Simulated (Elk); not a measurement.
**Band table of a virtual crystal with nuclear charges 22.20, 22.20, 48.00**

```
cell (Å)
  -1.4325 1.4325 6.7100
  1.4325 -1.4325 6.7100
  1.4325 1.4325 -6.7100
atom  nuclear charge  fractional position
  1  22.20  0.3240 0.3240 0.0000
  2  22.20  0.6760 0.6760 0.0000
  3  48.00  0.0000 0.0000 0.0000
```

The cell is entry 1525205 of the Crystallography Open Database, unrelaxed.

Level of theory: DFT with PBEsol, scalar-relativistic, in Elk 11.2.3 (with local patches); a Γ-centred 15×15×15 k mesh, Fermi–Dirac smearing of 0.054 eV, R·Kmax = 7.5, lmax = 8, sphere radii Z=22.20 2.37, Cd 2.57 bohr, no spin polarisation. all-electron APW+lo with Dirac cores.

This run: nuclear charge of Ti moved to 22.2.

Fractional nuclear charges stand for the mean of neighbouring elements (virtual-crystal approximation).

Elk's basis wasn't converged run by run.

Path points, in fractions of the reciprocal vectors: Γ (0.000, 0.000, 0.000), X (0.000, 0.000, 0.500), P (0.250, 0.250, 0.250), N (0.000, 0.500, 0.000), M (0.500, 0.500, -0.500), S (0.261, 0.739, -0.261), S0 (-0.261, 0.261, 0.261). The distance column jumps between branches of the path. Levels in eV from the Fermi level; bands 12 to 31, counted from the lowest band of the run. The gap is zero.

```
# k(1/Å) point b12 b13 b14 b15 b16 b17 b18 b19 b20 b21 b22 b23 b24 b25 b26 b27 b28 b29 b30 b31
0.000 Γ -9.61 -9.20 -8.19 -8.19 -7.92 -7.64 -3.70 -3.35 -1.54 -0.82 -0.18 1.14 1.14 1.62 2.35 2.52 2.52 2.94 8.52 11.19
0.194 - -9.55 -9.14 -8.24 -8.22 -7.96 -7.50 -3.53 -3.24 -1.47 -0.76 -0.12 1.07 1.25 1.45 2.15 2.49 2.76 2.84 8.71 10.95
0.388 - -9.37 -8.97 -8.36 -8.30 -8.11 -7.07 -3.08 -2.93 -1.25 -0.61 0.05 0.86 1.14 1.47 1.80 2.41 2.65 3.06 9.18 9.46
0.582 - -9.09 -8.77 -8.51 -8.41 -8.33 -6.31 -2.48 -2.42 -0.94 -0.42 0.28 0.64 0.86 1.40 1.49 2.32 2.77 3.31 8.00 8.24
0.775 - -8.71 -8.70 -8.65 -8.55 -8.49 -5.26 -2.02 -1.75 -0.72 -0.28 0.48 0.48 0.64 1.32 1.39 2.30 3.37 3.52 6.73 7.30
0.969 - -8.95 -8.76 -8.68 -8.38 -8.29 -4.00 -1.71 -1.53 -0.77 0.01 0.10 0.46 1.09 1.58 1.61 2.50 3.86 4.25 5.70 6.67
1.163 - -9.21 -8.83 -8.79 -8.27 -7.87 -2.82 -1.81 -1.61 -0.93 0.12 0.23 0.61 1.85 1.86 1.87 2.90 4.57 4.97 5.42 6.31
1.357 - -9.38 -8.87 -8.86 -8.21 -7.56 -2.22 -2.12 -1.56 -1.07 -0.04 0.89 1.17 1.93 2.00 2.77 3.30 4.55 5.14 5.32 6.42
1.551 X -9.45 -8.89 -8.88 -8.18 -7.44 -2.23 -2.14 -1.52 -1.12 -0.16 1.43 1.66 1.86 2.01 3.46 3.48 4.41 4.53 4.84 7.07
1.668 - -9.45 -8.89 -8.88 -8.18 -7.44 -2.23 -2.14 -1.48 -1.21 0.01 0.93 1.87 1.99 2.22 3.46 3.48 3.68 4.84 5.27 6.75
1.785 P -9.45 -8.88 -8.88 -8.18 -7.43 -2.23 -2.14 -1.36 -1.36 0.41 0.41 1.90 1.97 2.93 2.93 3.48 3.48 4.85 6.05 6.05
1.968 - -9.39 -8.90 -8.84 -8.20 -7.54 -2.16 -2.12 -1.40 -1.32 0.10 0.29 1.87 1.97 2.44 2.53 3.47 3.51 5.20 5.58 6.39
2.150 - -9.23 -8.93 -8.71 -8.29 -7.80 -2.12 -1.97 -1.49 -1.22 -0.57 0.18 1.54 1.63 1.84 2.06 3.28 3.47 4.83 5.45 7.37
2.333 - -9.00 -8.98 -8.52 -8.52 -8.03 -2.27 -1.89 -1.52 -1.25 -1.01 0.20 0.89 0.96 1.41 2.00 3.12 3.38 4.16 5.37 6.68
2.516 - -9.03 -8.87 -8.74 -8.33 -8.13 -2.49 -2.35 -1.56 -1.32 -0.84 0.08 0.34 0.79 1.18 2.01 2.99 3.08 3.81 5.10 6.07
2.699 - -9.14 -9.06 -8.52 -8.17 -8.17 -2.80 -2.65 -1.72 -1.41 -0.65 0.06 0.09 0.90 1.05 2.19 2.71 2.80 3.73 4.74 5.78
2.881 N -9.24 -9.07 -8.44 -8.19 -8.11 -2.97 -2.71 -1.80 -1.46 -0.64 0.10 0.13 0.94 0.97 2.46 2.54 2.57 3.71 4.57 5.70
3.068 - -9.26 -9.02 -8.41 -8.24 -8.12 -4.15 -2.37 -1.83 -0.91 -0.57 -0.19 0.38 0.99 1.03 2.37 2.43 2.69 3.55 4.31 6.01
3.255 - -9.31 -8.88 -8.41 -8.32 -8.13 -5.42 -2.73 -1.89 -0.77 -0.51 0.16 0.51 1.07 1.21 2.00 2.38 2.78 3.45 4.33 7.09
3.442 - -9.38 -8.67 -8.66 -8.19 -8.15 -6.43 -3.16 -2.19 -1.03 -0.59 0.28 0.73 1.15 1.50 1.55 2.46 2.82 3.10 5.81 8.61
3.629 - -9.47 -8.94 -8.45 -8.17 -8.05 -7.12 -3.50 -2.69 -1.29 -0.66 0.04 1.11 1.16 1.29 1.82 2.65 2.78 2.82 7.90 8.96
3.816 - -9.56 -9.14 -8.26 -8.19 -7.95 -7.52 -3.67 -3.14 -1.48 -0.76 -0.13 1.14 1.16 1.47 2.14 2.61 2.65 2.85 8.60 10.34
4.003 Γ -9.61 -9.20 -8.19 -8.19 -7.92 -7.64 -3.70 -3.35 -1.54 -0.82 -0.18 1.14 1.14 1.62 2.35 2.52 2.52 2.94 8.52 11.19
4.159 - -9.61 -9.20 -8.19 -8.19 -7.92 -7.56 -4.42 -2.71 -1.54 -0.66 -0.19 1.12 1.12 1.64 2.35 2.56 2.56 2.93 7.65 11.50
4.315 - -9.61 -9.20 -8.19 -8.19 -7.92 -7.37 -5.14 -2.24 -1.53 -0.25 -0.20 1.08 1.08 1.69 2.35 2.63 2.63 2.93 6.45 11.06
4.471 M -9.61 -9.20 -8.19 -8.19 -7.92 -7.24 -5.46 -2.11 -1.53 -0.21 -0.01 1.06 1.06 1.74 2.35 2.67 2.67 2.93 5.92 10.89
4.680 - -9.55 -9.12 -8.29 -8.19 -7.97 -7.10 -5.23 -1.97 -1.44 -0.21 0.05 0.95 1.08 1.46 2.14 2.76 2.81 3.15 5.96 9.36
4.889 - -9.44 -8.86 -8.52 -8.17 -8.09 -6.66 -4.59 -1.64 -1.19 -0.47 0.37 0.68 1.14 1.30 1.78 2.55 2.84 4.03 6.00 6.98
5.099 - -9.34 -8.78 -8.54 -8.25 -8.15 -5.83 -3.68 -1.33 -0.87 -0.87 0.31 0.54 1.12 1.40 1.66 2.35 2.81 4.63 5.04 6.35
5.308 - -9.28 -8.98 -8.38 -8.30 -8.13 -4.61 -2.68 -1.24 -1.16 -0.84 -0.19 0.44 1.02 1.12 2.31 2.36 2.73 3.47 5.96 6.08
5.517 S -9.25 -9.07 -8.44 -8.19 -8.11 -3.24 -2.30 -2.04 -1.10 -1.04 0.04 0.17 0.95 0.98 2.51 2.59 2.77 3.24 4.98 5.79
5.996 S0 -9.25 -9.07 -8.44 -8.19 -8.11 -3.24 -2.30 -2.04 -1.10 -1.04 0.04 0.17 0.95 0.98 2.51 2.59 2.77 3.24 4.98 5.79
6.187 - -9.25 -9.04 -8.42 -8.22 -8.12 -3.86 -2.37 -2.01 -0.68 -0.67 -0.15 0.35 0.98 0.99 2.47 2.64 2.67 3.20 4.10 5.77
6.378 - -9.29 -8.91 -8.37 -8.34 -8.13 -5.24 -2.34 -2.20 -0.71 -0.40 0.12 0.51 1.06 1.15 2.14 2.40 2.78 3.06 4.24 6.69
6.569 - -9.37 -8.70 -8.62 -8.21 -8.15 -6.34 -2.62 -2.61 -0.99 -0.56 0.29 0.70 1.14 1.44 1.64 2.45 2.81 2.92 5.65 8.26
6.760 - -9.46 -8.92 -8.47 -8.17 -8.07 -7.09 -3.13 -2.97 -1.27 -0.67 0.05 1.10 1.16 1.30 1.78 2.63 2.77 2.78 7.78 9.33
6.952 - -9.56 -9.13 -8.27 -8.19 -7.96 -7.51 -3.54 -3.24 -1.47 -0.77 -0.12 1.15 1.17 1.45 2.12 2.62 2.66 2.84 8.70 10.26
7.143 Γ -9.61 -9.20 -8.19 -8.19 -7.92 -7.64 -3.70 -3.35 -1.54 -0.82 -0.18 1.14 1.14 1.62 2.35 2.52 2.52 2.94 8.52 11.19
```

The Elk run behind this (3 atoms in its input) took 3.3 min (wall time) on one thread of Arm Neoverse V2. The command was `OMP_NUM_THREADS=1 elk`. The host was shared with other jobs, which can slow a run.
